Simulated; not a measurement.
Input and command of a calculation (plane waves; scalar-relativistic PAW potentials unless the input names others):

```yaml
crystal:
  lattice:
    - [3.6717030031, 0.0, 0.0]
    - [0.0, 3.6717030031, 0.0]
    - [0.0, 0.0, 3.6717030031]
  atoms:
    - { symbol: Rb, position: [0.0, 0.0, 0.0] }
    - { symbol: Br, position: [0.5, 0.5, 0.5] }
basis:
  ecutwfc: 420
kpoints:
  mp_grid: { grid: [6, 6, 6] }
hamiltonian:
  xc: pbe
  pseudopotentials: { kind: nc }
scf:
  occupations: { method: gaussian, width: 0.02 }
  max_iter: 60
output:
  forces: true
  eigenvalues: true
  stress: true
magnetization:
  spin_polarized: true
  spin_orbit: true
```

```bash
dft run input.yaml --threads 1 --pin off --max-ram 1331MiB --backend cpu --events-out ev --progress --plain --runs-dir out
```

Task: What is wrong with this input?

Result: The program refuses it, because of spin-orbit coupling on scalar files and without noncollinear: true (magnetization: not typed → {"spin_polarized": true, "spin_orbit": true}; hamiltonian.pseudopotentials: not typed → {"kind": "nc"}). Without those keys it is accepted.

Abridged log:
```
Error: 2 input errors — fix all and re-run
  1. inconsistent input (magnetization.spin_orbit, magnetization.noncollinear): true requires noncollinear: true — spin–orbit coupling acts on 2-spinor wavefunctions; set both flags
  2. inconsistent input (magnetization.spin_orbit, hamiltonian.pseudopotentials.kind): true requires a fully-relativistic hamiltonian.pseudopotentials.kind (nc_fr or paw_fr), or kind: all_electron without datasets and paw, which then solves Dirac's equation on LAPW. paw_fr resolves this project's PAW files (source: dft) by j as it reads them
```